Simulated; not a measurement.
Set up this calculation, as the native input.

* Task: band structure
* Functional: BLYP
* Potentials or basis: all-electron LAPW, relativistic spinors
* Cutoff: 212 eV (chosen from the basis error)
* Basis error allowed: 0.001 eV/atom
* k mesh: 6 × 6 × 6
* Occupations: methfessel-paxton, width 0.2 eV
* Spin: spin-orbit coupling, no magnetisation

The system is NbRu.

```
Ru Nb
1.0
     3.42986    0.00000    0.00000
     0.00000    3.42986    0.00000
     0.00000    0.00000    3.42986
Ru Nb
1 1
Direct
  0.50000 0.50000 0.50000
  0.00000 0.00000 0.00000
```

The cell isn't the ideal one: volume scaled by 1.25.

These files were run (other wordings do the same):

input.yaml

```yaml
crystal:
  lattice:
    - [3.4298600265, 0.0, 0.0]
    - [0.0, 3.4298600265, 0.0]
    - [0.0, 0.0, 3.4298600265]
  atoms:
    - { symbol: Ru, position: [0.5, 0.5, 0.5] }
    - { symbol: Nb, position: [0.0, 0.0, 0.0] }
kpoints:
  mp_grid: { grid: [6, 6, 6] }
  band_path:
    path:
      - [0.0, 0.0, 0.0]
      - [0.0, 0.5, 0.0]
      - [0.5, 0.5, 0.0]
      - [0.0, 0.0, 0.0]
      - [0.5, 0.5, 0.5]
      - [0.0, 0.5, 0.0]
    npoints: 8
scf:
  occupations: { method: methfessel_paxton, width: 0.2 }
hamiltonian:
  xc: blyp
  pseudopotentials: { kind: all_electron, lapw: { basis_error: 0.001 } }
magnetization:
  noncollinear: true
  spin_orbit: true
output:
  forces: true
  stress: true
  eigenvalues: true
```

Potentials or basis: all-electron LAPW, relativistic spinors.

Run with:

```console
$ dft run input.yaml --threads 1 --pin off --max-ram 3072MiB --backend cpu --events-out ev --progress --plain --runs-dir out
```

Results of the run:

* Pressure: -25.9 GPa
* Band gap along the path: none (metal or under the smearing width)

Caveat: the k mesh is thin for a metal, which can move the energy by tens of meV per atom; so large a pressure means that the cell lies far from this level's equilibrium, or that cutoff or potentials fall short.

It took 2 min on 1 thread of Arm Neoverse V1, with other jobs on the host, peak memory 0.51 GiB.
